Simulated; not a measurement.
Runs of the program on Ti2O. The structure is trigonal, space group P-3m1 (No. 164). The conventional cell has a = 2.919 Å, b = 2.919 Å, c = 4.713 Å, α = 90.00°, β = 90.00°, γ = 120.00°. Ti (site symmetry 3m) is surrounded by 3 O at 2.14 Å. O (site symmetry -3m) is surrounded by 6 Ti at 2.14 Å.

| level | U | gap on the mesh (eV) | pressure (GPa) | largest force (eV/Å) |
| --- | --- | --- | --- | --- |
| PBEsol+U | Ti d U = 2 eV | none | 7.1 | 1.25 |
| PBEsol+U | Ti d U = 8 eV | none | 47.0 | 4.18 |
| PBEsol | - | none | 4.4 | 1.33 |
| PBEsol+U | Ti d U = 6 eV | none | (a) | (b) |
| PBEsol+U | Ti d U = 4 eV | none | 10.0 | 1.19 |

Alike in all rows: task density of states; potentials or basis all-electron LAPW, scalar-relativistic; no spin polarisation; cell as given; k mesh 10 × 10 × 6; cutoff (eV) 319; smearing fermi-dirac 0.05 eV; basis error allowed 0.002 eV/atom.

Task: Estimate the missing entries.

Result: (a) 13.7; (b) 1.24.

Caveats: forces of over 1 eV/Å show positions far from the minimum, so gaps and moduli don't describe the material at rest; the density of states is complete only up to the lowest level of the last band computed; U is the effective U less J, on atomic orbitals that reach past the spheres (some runs); U without spin polarisation on a metal has little footing (some runs); the pressure on the cell as given is tens of GPa (some runs); semilocal functionals often make such compounds metallic where correlation or magnetic order opens a gap, which also shifts bond lengths (some runs).

A gap of «none» marks a metal or a gap under the smearing width.

Cost: 5 timed runs behind this (inputs of 3 atoms) took 11 to 82 s of wall time each (median 15 s), on 2 threads of Arm Neoverse V2. Launch command: `dft run input.yaml --threads 2 --pin off --max-ram 8192MiB --backend cpu --events-out ev --progress --plain --runs-dir out`. The hosts were shared, so the times are rough. The program was a development build.
